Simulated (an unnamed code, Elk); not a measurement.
**Where the states of SnP lie**

```cif
data_structure
_symmetry_space_group_name_H-M 'Fm-3m'
_symmetry_Int_Tables_number 225
_cell_length_a 5.5587
_cell_length_b 5.5587
_cell_length_c 5.5587
_cell_angle_alpha 90.000
_cell_angle_beta 90.000
_cell_angle_gamma 90.000
_cell_volume 171.76
loop_
_atom_site_label
_atom_site_type_symbol
_atom_site_symmetry_multiplicity
_atom_site_Wyckoff_symbol
_atom_site_fract_x
_atom_site_fract_y
_atom_site_fract_z
_atom_site_occupancy
Sn1 Sn 4 b 0.50000 0.00000 0.00000 1
P1 P 4 a 0.00000 0.00000 0.00000 1
```

The runs use the primitive cell with vectors (0.000, 2.779, 2.779), (2.779, 0.000, 2.779), (2.779, 2.779, 0.000) Å, to which the k mesh refers.

The cell is the one relaxed in the Materials Project (mp-475), not relaxed further here; entries there can be hypothetical.

No spin–orbit coupling, which matters for the heavy atoms here.

The calculation used DFT, PBE, all-electron APW+lo, Dirac cores, scalar-relativistic bands (Elk 11.2.3 with local patches).

Numerical set-up: a Γ-centred 9×9×9 k mesh, Fermi–Dirac smearing of 0.0544 eV, R·Kmax = 8 on the mean sphere radius, lmax = 10, no spin polarisation; Elk's stock basis has no local orbital for empty d or f shells, so empty levels can lie too high; the unnamed code's LAPW agrees with Elk's plain run of this crystal in finding no gap (where the two part, Elk's levels and gaps are left out).

(1) Which of the resolved shells contributes most within 0.3 eV of the Fermi level?

(2) Tabulate the density of states.

Answers

(1) P p, with 26 % of all states there; Sn p follows with 14 %.

(2) States per eV and cell, averaged over 0.4 eV, from -12.8 to 6.6 eV, with energies (bin centres) from the Fermi level; empty bins are left out. The partial columns, the largest 3 alone, are parts inside the muffin-tin spheres by angular momentum, or the part between the spheres (interstitial), summed over atoms of an element.
```
E (eV)  total  interstitial   P p  Sn p
 -12.7   0.24          0.09  0.00  0.00
 -12.4   0.34          0.13  0.00  0.01
 -12.0   0.43          0.16  0.00  0.01
 -11.6   0.54          0.20  0.01  0.02
 -11.2   0.74          0.26  0.01  0.03
 -10.8   1.03          0.35  0.01  0.05
 -10.4   1.17          0.37  0.01  0.05
 -10.1   0.61          0.18  0.00  0.02
  -9.7   0.01          0.00  0.00  0.00
  -8.9   0.01          0.00  0.00  0.00
  -8.5   0.14          0.05  0.02  0.00
  -8.1   0.49          0.18  0.06  0.01
  -7.7   0.92          0.33  0.11  0.01
  -7.4   1.01          0.35  0.12  0.02
  -7.0   0.73          0.25  0.09  0.02
  -6.6   0.60          0.20  0.08  0.02
  -6.2   0.47          0.16  0.07  0.02
  -5.8   0.37          0.13  0.05  0.02
  -5.4   0.51          0.21  0.10  0.06
  -5.0   0.64          0.29  0.14  0.10
  -4.7   0.71          0.33  0.18  0.11
  -4.3   0.77          0.36  0.21  0.13
  -3.9   0.98          0.45  0.29  0.17
  -3.5   1.24          0.56  0.38  0.21
  -3.1   1.22          0.54  0.40  0.20
  -2.7   1.20          0.52  0.41  0.18
  -2.3   1.24          0.52  0.45  0.17
  -2.0   1.23          0.50  0.47  0.16
  -1.6   1.26          0.49  0.51  0.14
  -1.2   0.96          0.36  0.38  0.10
  -0.8   0.54          0.20  0.16  0.08
  -0.4   0.66          0.24  0.17  0.10
   0.0   1.04          0.38  0.28  0.14
   0.4   0.98          0.36  0.23  0.15
   0.7   0.61          0.22  0.13  0.10
   1.1   0.21          0.07  0.04  0.03
   1.5   0.13          0.05  0.01  0.05
   1.9   0.70          0.30  0.06  0.25
   2.3   1.25          0.52  0.13  0.42
   2.7   1.38          0.59  0.16  0.42
   3.1   1.49          0.71  0.18  0.34
   3.4   1.47          0.74  0.21  0.26
   3.8   1.05          0.47  0.20  0.20
   4.2   1.19          0.51  0.26  0.22
   4.6   1.59          0.73  0.34  0.26
   5.0   1.54          0.73  0.34  0.24
   5.4   0.93          0.41  0.23  0.16
   5.8   0.99          0.43  0.24  0.18
   6.1   1.29          0.58  0.29  0.23
   6.5   1.23          0.57  0.25  0.23
```

Wall times with 2 atoms in the input: unnamed code, 12 s on one thread of Arm Neoverse V1. The times give a sense of scale. Some hosts were shared, so the times are rough. The unnamed code was a development build.
